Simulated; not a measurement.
# Tin, alpha-Sn (diamond) under PBE: testing the Gaussian smearing

How small must the Gaussian smearing width be for energy and pressure to settle? The geometry was relaxed under PBE beforehand and stays fixed; 7 values are run, from 0.01 to 1.0 eV. Wanted are the values from which on the energy stays within 10 and 1 meV/atom, and the pressure within 0.5 GPa, of the narrowest run. Within the series other settings stay. Spin polarisation is left out.

Computed with an electronic-structure code (DFT PBE, plane waves with PAW, scalar-relativistic, unless a step says otherwise).

**Experimental background.**

Gray tin (α-Sn): measured properties of the diamond-structure phase

In gray tin each atom is bound covalently to four tetrahedral neighbours in the diamond structure (Fd-3m), and reference works give a cubic lattice constant of 6.4892 Å at room temperature [4] and a density of 5.75 g/cm³ [7]. This open structure is the stable one only below the transition to metallic white tin at 286.2 K, so gray tin at room temperature is metastable.

The two phases lie close in energy. Forming gray tin from white tin at the transition has a compiled enthalpy of −2.25 kJ/mol [2]. That figure includes the thermal and zero-point energies of both phases, whose difference is not negligible beside so small a quantity, and it should not be equated with a static energy difference.

The lattice vibrations were measured on a bulk crystal at 90 K by inelastic neutron scattering, and the frequencies are quoted here from a compilation. The optical mode at Γ lies at 6.00 ± 0.06 THz [1]. At X the modes are TA 1.25 ± 0.06, LA/LO 4.67 ± 0.06 and TO 5.51 ± 0.08 THz; at L they are TA 1.00 ± 0.04, LA 4.15 ± 0.04, LO 4.89 ± 0.08 and TO 5.74 ± 0.12 THz [1]. The compiled molar heat capacity at constant pressure is 19.09 J/(mol K) at 100 K [1] and 25.656 J/(mol K) at the transition [2]. A compiled standard entropy of 44.8 J/(mol K) [8] is slightly above the usual value, near 44.

The bonding leaves no gap between filled and empty states: the compiled band gap at 300 K is 0.0 eV [6], as expected of a zero-gap semimetal. The light electron at Γ8 has a density-of-states mass of 0.0236 ± 0.0002 m₀ at 1.3 K [10]. Interband magnetoreflection gives hole masses of 0.195 m₀ at Γ8 and 0.058 m₀ at Γ7 [10]. Infrared reflectance at room temperature gives a high-frequency dielectric constant of 24 [9].

At higher energies, reflectance shows a valence-band splitting of 0.47 eV in the E1 peak [14]. The same compilation places the X4 to X1 transition at 3.5 eV at room temperature [14], but this is an old assignment of the E2 peak, and the number is safer as a peak position than as a level separation at X.

One value comes from a strained film. For 20 nm of α-Sn grown by molecular-beam epitaxy on InSb(100), under about 0.22 % in-plane compression, conversion electron Mössbauer spectroscopy at room temperature gives a ¹¹⁹Sn isomer shift of 2.13 ± 0.01 mm/s relative to SnO₂ [5]. The α-Sn peak dominates the spectra, with a small SnO₂ peak beside it [5].

Some values filed under gray tin belong to white tin and are no test of the diamond structure. Among them are the superconducting critical temperature of 3.722 ± 0.001 K [13], the resistivity of 11.4 × 10⁻⁶ Ω cm at 20 °C [11] and the sublimation enthalpy of 301.2 ± 1.7 kJ/mol at 298.15 K [3]. A linear expansion coefficient of 21.2 × 10⁻⁶ /K at room temperature [12] probably belongs there too, since gray tin expands far less.

Sources

[1] a printed reference work, on heat capacities and phonon frequencies of group IV semiconductors
[2] a printed reference work, on thermodynamic properties of polymorphic elements and minerals
[3] a printed reference work, on standard thermochemical values of elements and compounds
[4] a printed reference work, on crystal structure and properties of common semiconductors
[5] "Structural and electronic properties of the pure and stable elemental 3D topological Dirac semimetal $\alpha$-Sn" (2019, arXiv:1912.01470)
[6] a printed reference work, on band gaps and properties of common semiconductors
[7] a printed reference work, on properties of elemental and III-V semiconductors
[8] a printed reference work, on standard thermodynamic properties of inorganic and organic substances
[9] a printed reference work, on dielectric, optical and structural data of semiconductors
[10] a printed reference work, on effective masses and transport in group IV semiconductors
[11] a printed reference work, on electrical resistivities of metals, alloys and insulators
[12] a printed reference work, on dielectric and thermal expansion data for electronic materials
[13] a printed reference work, on critical temperatures and properties of superconducting elements
[14] a printed reference work, on interband reflectance and modulation spectroscopy of semiconductors

This is context; the session makes no direct comparison.

## (1) Starting point

It takes space group Fd-3m (No. 227, cubic). Conventional cell: a = 6.658 Å, b = 6.658 Å, c = 6.658 Å, α = 90.00°, β = 90.00°, γ = 90.00°. Sn (site symmetry -43m) is surrounded by 4 Sn at 2.88 Å.

Coordinates:

```cif
data_structure
_symmetry_space_group_name_H-M 'P 1'
_symmetry_Int_Tables_number 1
_cell_length_a 4.7078
_cell_length_b 4.7078
_cell_length_c 4.7078
_cell_angle_alpha 60.000
_cell_angle_beta 60.000
_cell_angle_gamma 60.000
_cell_volume 73.78
loop_
_atom_site_label
_atom_site_type_symbol
_atom_site_fract_x
_atom_site_fract_y
_atom_site_fract_z
_atom_site_occupancy
Sn1 Sn 0.50000 0.50000 0.50000 1
Sn2 Sn 0.75000 0.75000 0.75000 1
```

## (2) With a width of 0.01 eV

The run at 0.01 eV.

input.yaml reads:

```yaml
crystal:
  lattice:
    - [0.0, 3.3289000152, 3.3289000152]
    - [3.3289000152, 0.0, 3.3289000152]
    - [3.3289000152, 3.3289000152, 0.0]
  atoms:
    - { symbol: Sn, position: [0.5, 0.5, 0.5] }
    - { symbol: Sn, position: [0.75, 0.75, 0.75] }
hamiltonian:
  xc: pbe
  pseudopotentials:
    kind: paw
    paw:
      Sn: "pseudopotentials/Sn.paw"
basis:
  ecutwfc: 420
  fft_grid_basis: typed
kpoints:
  mp_grid: { grid: [8, 8, 8], shift: [0, 0, 0] }
magnetization:
  spin_polarized: false
scf:
  occupations: { method: gaussian, width: 0.01 }
  lower_state_search: "off"
output:
  stress: true
```

Launch:

```
dft run input.yaml --threads 1 --pin off --max-ram 3584MiB --backend cpu --events-out ev --progress --plain --runs-dir out
```

Output:

```text
Engine: dft, x86_64-unknown-linux-gnu
Pseudopotentials: kind: paw
Pseudopotential: Sn, paw, valence charge 14, recommended cutoff 420 eV (normal), <dir>
Functional definition: PBE
  parameter kappa = 0.804
  parameter beta = 0.06672455060314922
  exchange = pbe_x(kappa = kappa, mu = beta*pi^2/3)
  correlation = pbe_c(beta = beta)
Crystal: 2 atoms, lattice volume = 73.779 Å³
Basis set: ecut = 420 eV, 1459 PW (Γ)
Bands: 18, of which v1, the nominal top of the filled ones, is band 14 counted from 1 (13 counted from 0)
Symmetry: 48 space group operations
Space group: Fd-3m (ITA 227), of the structure as read, at distance tolerance 4.2e-5 Å
k-points: 29 of 512
Non-local potential: Sn, projectors of the file, l = 0: 2, l = 1: 2, l = 2: 2, l = 3: 2
PAW form: soft (Blöchl's): semilocal exchange-correlation on the pseudo side does not see the compensation charge
PAW one-centre angular grid: Sn, 590 points (default); XC on 64 Gauss nodes
Initial density: superposition of atomic densities (neutral atoms: chi_scale 0, normalization atom), corrected by the library's trained network
Initial wavefunctions: pseudopotential atomic-orbital guess
Functional: x = pbe(κ = 0.804, μ = 0.2195149727645171), c = pbe(β = 0.06672455060314922)
SCF iter   1: F=—  HF=-12048.416717 eV  |F-HF|=—  |Δ(HF+E_count)|=         —  Δρ=8.54e-4  dr2=7.77e-4  ethr=1.77e-3  ⟨swp⟩=6.3  Hψ=2813  notcnv=0
preconditioner: auto → none  [insulator: Δε(μ)=0.094 eV  Ē_g=19.867 eV  σ=0.010 eV  W_gap=0.50  n_scr=14 (ndim 8)  ℏωp=22.9 eV  f_vac=0.121  D(μ)=0.89/eV (n_scr^D=0)  ε∞_Penn≈2.3]
SCF iter   2: F=—  HF=-12048.415749 eV  |F-HF|=—  |Δ(HF+E_count)|=   9.68e-4  Δρ=3.90e-4  dr2=2.16e-4  ethr=2.78e-6  ⟨swp⟩=2.0  Hψ=1276  notcnv=0  defer=2
SCF iter   3: F=—  HF=-12048.415955 eV  |F-HF|=—  |Δ(HF+E_count)|=   2.06e-4  Δρ=3.59e-4  dr2=7.44e-5  ethr=7.71e-7  ⟨swp⟩=2.0  Hψ=1040  notcnv=0  defer=2
SCF iter   4: F=—  HF=-12048.415914 eV  |F-HF|=—  |Δ(HF+E_count)|=   4.11e-5  Δρ=1.04e-4  dr2=6.37e-6  ethr=2.66e-7  ⟨swp⟩=2.0  Hψ=889  notcnv=0  defer=2
SCF iter   5: F=—  HF=-12048.415920 eV  |F-HF|=—  |Δ(HF+E_count)|=   5.47e-6  Δρ=3.45e-5  dr2=6.01e-7  ethr=2.27e-8  ⟨swp⟩=2.0  Hψ=933  notcnv=0  defer=2
SCF iter   6: F=-12048.415919 eV  HF=-12048.415919 eV  |F-HF|=5.06e-8  |Δ(HF+E_count)|=   2.77e-7  Δρ=9.27e-6  dr2=4.39e-8  ethr=3.57e-10  ⟨swp⟩=3.6  Hψ=2096  notcnv=0
SCF 1 converged in 6 iterations: F = -12048.415919 eV  dr2 = 4.39e-8
SCF converged after 6 iterations
Free energy (F): -12048.415919 eV
Harris-Foulkes:  -12048.415919 eV  (|F-HF|=5.06e-8)
Internal energy: -12048.415873 eV  (E = F + TS)
E sigma→0 (E₀):  -12048.415896 eV
Entropy (-TS):   -0.000046 eV (-0.023 meV/atom)
Fermi energy:    6.750211 eV
--- Per-component energies (eV) ---
  E_band       = -270.395185
  E_kinetic    = 373.005248
  E_local      = -2395.797697  (includes V_loc(G=0)·N_el)
  E_nonlocal   = -64.151300
  E_hartree    = 1360.848021
  E_xc         = -763.432696
  E_vxc        = -190.098426  (∫ρ·V_xc dr)
  E_paw        = -8275.351682  (= ΣΔE_a)
  E_vpaw       = -715.063284  (= ΣTr[D̂ρ^β])
  E_aug_tail   = -0.000001  (compensation charges beyond the density's cutoff)
  E_ewald      = -2283.535766
  E_smearing   = -0.000046  (= −TS)
  E_closure    = -0.000000  (closes the sum)
  Σ components = -12048.415919   (vs F -12048.415919, Δ=0.00e0)
--- Stress (GPa, compression-positive) ---
       -0.077115      -0.000000      -0.000000
       -0.000000      -0.077115       0.000000
        0.000000      -0.000000      -0.077115
  P = ⅓ Tr σ = -0.0771 GPa (-0.771 kbar)
```

Run time: 2.7 s. Hardware: 1 thread of Intel Xeon Platinum 8259CL at 2.50GHz (Skylake/Cascade Lake), shared host; peak memory 0.51 GiB.

## (3) With a width of 0.03 eV

The run at 0.03 eV.

Edit input.yaml of step 2 so:

```diff
@@ -22,3 +22,3 @@
 scf:
-  occupations: { method: gaussian, width: 0.01 }
+  occupations: { method: gaussian, width: 0.03 }
   lower_state_search: "off"
```

Launch:

```
dft run input.yaml --threads 1 --pin off --max-ram 3584MiB --backend cpu --events-out ev --progress --plain --runs-dir out
```

Output:

```text
[... 8 set-up lines as earlier in the session ...]
Crystal: 2 atoms, lattice volume = 73.779 Å³
Basis set: ecut = 420 eV, 1459 PW (Γ)
Bands: 18, of which v1, the nominal top of the filled ones, is band 14 counted from 1 (13 counted from 0)
[... 2 set-up lines as earlier in the session ...]
k-points: 29 of 512
[... 6 set-up lines as earlier in the session ...]
SCF iter   1: F=—  HF=-12048.416850 eV  |F-HF|=—  |Δ(HF+E_count)|=         —  Δρ=8.44e-4  dr2=8.09e-4  ethr=1.77e-3  ⟨swp⟩=6.2  Hψ=2801  notcnv=0
preconditioner: auto → none  [insulator: Δε(μ)=0.094 eV  Ē_g=19.867 eV  σ=0.030 eV  W_gap=0.70  n_scr=14 (ndim 8)  ℏωp=22.9 eV  f_vac=0.121  D(μ)=0.56/eV (n_scr^D=0)  ε∞_Penn≈2.3]
SCF iter   2: F=—  HF=-12048.415886 eV  |F-HF|=—  |Δ(HF+E_count)|=   9.64e-4  Δρ=3.92e-4  dr2=2.23e-4  ethr=2.89e-6  ⟨swp⟩=2.0  Hψ=1249  notcnv=0
SCF iter   3: F=—  HF=-12048.416098 eV  |F-HF|=—  |Δ(HF+E_count)|=   2.12e-4  Δρ=3.57e-4  dr2=7.44e-5  ethr=7.96e-7  ⟨swp⟩=2.0  Hψ=1011  notcnv=0  defer=2
SCF iter   4: F=—  HF=-12048.416057 eV  |F-HF|=—  |Δ(HF+E_count)|=   4.11e-5  Δρ=1.02e-4  dr2=6.34e-6  ethr=2.66e-7  ⟨swp⟩=2.0  Hψ=892  notcnv=0  defer=2
SCF iter   5: F=—  HF=-12048.416063 eV  |F-HF|=—  |Δ(HF+E_count)|=   5.75e-6  Δρ=3.60e-5  dr2=6.50e-7  ethr=2.26e-8  ⟨swp⟩=2.0  Hψ=927  notcnv=0  defer=2
SCF iter   6: F=-12048.416062 eV  HF=-12048.416062 eV  |F-HF|=5.36e-8  |Δ(HF+E_count)|=   3.07e-7  Δρ=9.55e-6  dr2=4.63e-8  ethr=3.57e-10  ⟨swp⟩=3.7  Hψ=2098  notcnv=0
SCF 1 converged in 6 iterations: F = -12048.416062 eV  dr2 = 4.63e-8
SCF converged after 6 iterations
Free energy (F): -12048.416062 eV
Harris-Foulkes:  -12048.416062 eV  (|F-HF|=5.36e-8)
Internal energy: -12048.415801 eV  (E = F + TS)
E sigma→0 (E₀):  -12048.415932 eV
Entropy (-TS):   -0.000261 eV (-0.131 meV/atom)
Fermi energy:    6.762212 eV
--- Per-component energies (eV) ---
  E_band       = -270.411359
  E_kinetic    = 373.001924
  E_local      = -2395.773112  (includes V_loc(G=0)·N_el)
  E_nonlocal   = -64.157242
  E_hartree    = 1360.812118
  E_xc         = -763.443990
  E_vxc        = -190.109913  (∫ρ·V_xc dr)
  E_paw        = -8275.319731  (= ΣΔE_a)
  E_vpaw       = -715.011845  (= ΣTr[D̂ρ^β])
  E_aug_tail   = -0.000001  (compensation charges beyond the density's cutoff)
  E_ewald      = -2283.535766
  E_smearing   = -0.000261  (= −TS)
  E_closure    = 0.000000  (closes the sum)
  Σ components = -12048.416062   (vs F -12048.416062, Δ=0.00e0)
--- Stress (GPa, compression-positive) ---
       -0.061554       0.000000       0.000000
       -0.000000      -0.061554       0.000000
        0.000000       0.000000      -0.061554
  P = ⅓ Tr σ = -0.0616 GPa (-0.616 kbar)
```

Wall time 3 s (1 thread of Intel Xeon Platinum 8259CL at 2.50GHz (Skylake/Cascade Lake), shared host); peak memory 0.51 GiB.

## (4) With a width of 0.1 eV

The run at 0.1 eV.

Edit input.yaml of step 3 so:

```diff
@@ -22,3 +22,3 @@
 scf:
-  occupations: { method: gaussian, width: 0.03 }
+  occupations: { method: gaussian, width: 0.1 }
   lower_state_search: "off"
```

Launch:

```
dft run input.yaml --threads 1 --pin off --max-ram 3584MiB --backend cpu --events-out ev --progress --plain --runs-dir out
```

Output:

```text
[... 8 set-up lines as earlier in the session ...]
Crystal: 2 atoms, lattice volume = 73.779 Å³
Basis set: ecut = 420 eV, 1459 PW (Γ)
Bands: 18, of which v1, the nominal top of the filled ones, is band 14 counted from 1 (13 counted from 0)
[... 2 set-up lines as earlier in the session ...]
k-points: 29 of 512
[... 6 set-up lines as earlier in the session ...]
SCF iter   1: F=—  HF=-12048.417953 eV  |F-HF|=—  |Δ(HF+E_count)|=         —  Δρ=8.28e-4  dr2=9.09e-4  ethr=1.77e-3  ⟨swp⟩=6.0  Hψ=2695  notcnv=0
preconditioner: auto → Kerker (q_TF=auto, 2.321 Å⁻¹)  [metal: Δε(μ)=0.094 eV  Ē_g=19.867 eV  σ=0.100 eV  W_gap=0.50  n_scr=14 (ndim 8)  ℏωp=22.9 eV  f_vac=0.121  D(μ)=0.48/eV (n_scr^D=0)]
SCF iter   2: F=—  HF=-12048.416928 eV  |F-HF|=—  |Δ(HF+E_count)|=   1.02e-3  Δρ=6.10e-4  dr2=7.35e-4  ethr=3.25e-6  ⟨swp⟩=2.1  Hψ=1154  notcnv=0
SCF iter   3: F=—  HF=-12048.417010 eV  |F-HF|=—  |Δ(HF+E_count)|=   8.21e-5  Δρ=3.61e-4  dr2=2.93e-4  ethr=2.62e-6  ⟨swp⟩=2.7  Hψ=943  notcnv=0
SCF iter   4: F=—  HF=-12048.417147 eV  |F-HF|=—  |Δ(HF+E_count)|=   1.36e-4  Δρ=2.56e-4  dr2=5.63e-5  ethr=1.05e-6  ⟨swp⟩=3.0  Hψ=928  notcnv=0
SCF iter   5: F=—  HF=-12048.417191 eV  |F-HF|=—  |Δ(HF+E_count)|=   4.43e-5  Δρ=1.47e-4  dr2=1.24e-5  ethr=2.01e-7  ⟨swp⟩=2.0  Hψ=638  notcnv=0
SCF iter   6: F=—  HF=-12048.417189 eV  |F-HF|=—  |Δ(HF+E_count)|=   2.38e-6  Δρ=1.61e-5  dr2=1.76e-7  ethr=4.44e-8  ⟨swp⟩=2.0  Hψ=927  notcnv=0
SCF iter   7: F=-12048.417189 eV  HF=-12048.417189 eV  |F-HF|=1.08e-8  |Δ(HF+E_count)|=   1.38e-7  Δρ=2.76e-6  dr2=3.51e-9  ethr=3.57e-10  ⟨swp⟩=5.5  Hψ=1959  notcnv=0
SCF 1 converged in 7 iterations: F = -12048.417189 eV  dr2 = 3.51e-9
SCF converged after 7 iterations
Free energy (F): -12048.417189 eV
Harris-Foulkes:  -12048.417189 eV  (|F-HF|=1.08e-8)
Internal energy: -12048.414754 eV  (E = F + TS)
E sigma→0 (E₀):  -12048.415971 eV
Entropy (-TS):   -0.002435 eV (-1.217 meV/atom)
Fermi energy:    6.796312 eV
--- Per-component energies (eV) ---
  E_band       = -270.455931
  E_kinetic    = 372.993789
  E_local      = -2395.719490  (includes V_loc(G=0)·N_el)
  E_nonlocal   = -64.169966
  E_hartree    = 1360.732190
  E_xc         = -763.470745
  E_vxc        = -190.137001  (∫ρ·V_xc dr)
  E_paw        = -8275.244765  (= ΣΔE_a)
  E_vpaw       = -714.890367  (= ΣTr[D̂ρ^β])
  E_aug_tail   = -0.000001  (compensation charges beyond the density's cutoff)
  E_ewald      = -2283.535766
  E_smearing   = -0.002435  (= −TS)
  E_closure    = -0.000000  (closes the sum)
  Σ components = -12048.417189   (vs F -12048.417189, Δ=0.00e0)
--- Stress (GPa, compression-positive) ---
       -0.022764      -0.000000       0.000000
       -0.000000      -0.022764       0.000000
       -0.000000      -0.000000      -0.022764
  P = ⅓ Tr σ = -0.0228 GPa (-0.228 kbar)
```

It took 2.3 s on 1 thread of Intel Xeon Platinum 8259CL at 2.50GHz (Skylake/Cascade Lake), shared host; peak memory 0.51 GiB.

## (5) With a width of 0.2 eV

The run at 0.2 eV.

Edit input.yaml of step 4 so:

```diff
@@ -22,3 +22,3 @@
 scf:
-  occupations: { method: gaussian, width: 0.1 }
+  occupations: { method: gaussian, width: 0.2 }
   lower_state_search: "off"
```

Launch:

```
dft run input.yaml --threads 1 --pin off --max-ram 3584MiB --backend cpu --events-out ev --progress --plain --runs-dir out
```

Output:

```text
[... 8 set-up lines as earlier in the session ...]
Crystal: 2 atoms, lattice volume = 73.779 Å³
Basis set: ecut = 420 eV, 1459 PW (Γ)
Bands: 18, of which v1, the nominal top of the filled ones, is band 14 counted from 1 (13 counted from 0)
[... 2 set-up lines as earlier in the session ...]
k-points: 29 of 512
[... 6 set-up lines as earlier in the session ...]
SCF iter   1: F=—  HF=-12048.421024 eV  |F-HF|=—  |Δ(HF+E_count)|=         —  Δρ=8.27e-4  dr2=1.00e-3  ethr=1.77e-3  ⟨swp⟩=5.3  Hψ=2573  notcnv=0
preconditioner: auto → Kerker (q_TF=auto, 2.321 Å⁻¹)  [metal: Δε(μ)=0.094 eV  Ē_g=19.867 eV  σ=0.200 eV  W_gap=0.25  n_scr=14 (ndim 8)  ℏωp=22.9 eV  f_vac=0.121  D(μ)=0.36/eV (n_scr^D=0)]
SCF iter   2: F=—  HF=-12048.420006 eV  |F-HF|=—  |Δ(HF+E_count)|=   1.02e-3  Δρ=6.38e-4  dr2=8.09e-4  ethr=3.58e-6  ⟨swp⟩=2.1  Hψ=1128  notcnv=0
SCF iter   3: F=—  HF=-12048.420090 eV  |F-HF|=—  |Δ(HF+E_count)|=   8.38e-5  Δρ=3.79e-4  dr2=3.32e-4  ethr=2.89e-6  ⟨swp⟩=2.7  Hψ=945  notcnv=0
SCF iter   4: F=—  HF=-12048.420238 eV  |F-HF|=—  |Δ(HF+E_count)|=   1.48e-4  Δρ=2.68e-4  dr2=5.95e-5  ethr=1.18e-6  ⟨swp⟩=3.0  Hψ=943  notcnv=0
SCF iter   5: F=—  HF=-12048.420285 eV  |F-HF|=—  |Δ(HF+E_count)|=   4.69e-5  Δρ=1.48e-4  dr2=1.24e-5  ethr=2.12e-7  ⟨swp⟩=2.0  Hψ=642  notcnv=0
SCF iter   6: F=—  HF=-12048.420283 eV  |F-HF|=—  |Δ(HF+E_count)|=   2.17e-6  Δρ=1.86e-5  dr2=2.36e-7  ethr=4.42e-8  ⟨swp⟩=2.0  Hψ=926  notcnv=0
SCF iter   7: F=-12048.420283 eV  HF=-12048.420283 eV  |F-HF|=1.23e-8  |Δ(HF+E_count)|=   1.38e-7  Δρ=2.14e-6  dr2=2.32e-9  ethr=3.57e-10  ⟨swp⟩=5.6  Hψ=1974  notcnv=0
SCF 1 converged in 7 iterations: F = -12048.420283 eV  dr2 = 2.32e-9
SCF converged after 7 iterations
Free energy (F): -12048.420283 eV
Harris-Foulkes:  -12048.420283 eV  (|F-HF|=1.23e-8)
Internal energy: -12048.412990 eV  (E = F + TS)
E sigma→0 (E₀):  -12048.416637 eV
Entropy (-TS):   -0.007293 eV (-3.646 meV/atom)
Fermi energy:    6.829167 eV
--- Per-component energies (eV) ---
  E_band       = -270.485763
  E_kinetic    = 372.989073
  E_local      = -2395.674288  (includes V_loc(G=0)·N_el)
  E_nonlocal   = -64.181098
  E_hartree    = 1360.664800
  E_xc         = -763.492880
  E_vxc        = -190.159520  (∫ρ·V_xc dr)
  E_paw        = -8275.182831  (= ΣΔE_a)
  E_vpaw       = -714.790421  (= ΣTr[D̂ρ^β])
  E_aug_tail   = -0.000001  (compensation charges beyond the density's cutoff)
  E_ewald      = -2283.535766
  E_smearing   = -0.007293  (= −TS)
  E_closure    = 0.000000  (closes the sum)
  Σ components = -12048.420283   (vs F -12048.420283, Δ=0.00e0)
--- Stress (GPa, compression-positive) ---
        0.011030      -0.000000       0.000000
        0.000000       0.011030      -0.000000
       -0.000000      -0.000000       0.011030
  P = ⅓ Tr σ = 0.0110 GPa (0.110 kbar)
```

Run time: 2.8 s. Hardware: 1 thread of Intel Xeon Platinum 8259CL at 2.50GHz (Skylake/Cascade Lake), shared host; peak memory 0.51 GiB.

[end of part 1 of 2]
